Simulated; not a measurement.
Crystal: CuI (Marshite).

```
CELL_PARAMETERS angstrom
0.00000 3.03150 3.03150
3.03150 0.00000 3.03150
3.03150 3.03150 0.00000
ATOMIC_POSITIONS crystal
I 0.00000 0.00000 0.00000
Cu 0.75000 0.75000 0.75000
```

- Program: an electronic-structure code
- Task: relaxation of cell and atoms
- Functional: RPBE
- Dispersion: D3(BJ)
- Potentials or basis: built-in PAW
- Cutoff: 420 eV (not typed: the program's choice for these potentials)
- k mesh: 8 × 8 × 8
- Occupations: fermi-dirac, width 0.05 eV
- Spin: no spin polarisation

At the start: volume 27.86 Å³/atom.

How do energy, volume and symmetry change on relaxing?

It ends after 5 steps and the volume is 23.64 Å³/atom (-15.1 %); space group F-43m (No. 216, to 0.05 Å).

Step by step:
| step | energy change (eV) | largest force (eV/Å) | volume (Å³) |
| --- | --- | --- | --- |
| 1 | 0.0000 | 0.0000 | 55.72 |
| 2 | -0.2167 | 0.0000 | 47.96 |
| 3 | -0.2187 | 0.0000 | 47.00 |
| 4 | -0.2189 | 0.0000 | 47.28 |
| 5 | -0.2156 | 0.0000 | 47.28 |

Final structure:
```cif
data_structure
_symmetry_space_group_name_H-M 'P 1'
_symmetry_Int_Tables_number 1
_cell_length_a 4.0588
_cell_length_b 4.0588
_cell_length_c 4.0588
_cell_angle_alpha 60.000
_cell_angle_beta 60.000
_cell_angle_gamma 60.000
_cell_volume 47.28
loop_
_atom_site_label
_atom_site_type_symbol
_atom_site_fract_x
_atom_site_fract_y
_atom_site_fract_z
_atom_site_occupancy
I1 I 0.00000 0.00000 0.00000 1
Cu1 Cu 0.75000 0.75000 0.75000 1
```

Caveat: the volume moved by over 15 %; the plane-wave basis is chosen anew once the cell has moved, so the energies of steps on either side of that aren't comparable; the volume moved by -15 % from the deposited cell, more than functionals usually miss; the PAW data sets come from PBE, with cores solved anew for the run's functional, which leaves a small shift of forces and pressure.

Timing: the RPBE+D3(BJ) cell relaxation behind this (2 atoms in its input) took 32 s of wall time on 2 threads of Intel Xeon at 2.5 GHz (Skylake/Cascade Lake), with a peak memory of 0.4 GiB. Command: `dft run input.yaml --threads 2 --pin off --max-ram 5632MiB --backend cpu --events-out ev --progress --plain --runs-dir out`. The host was shared, and the program was a development build.
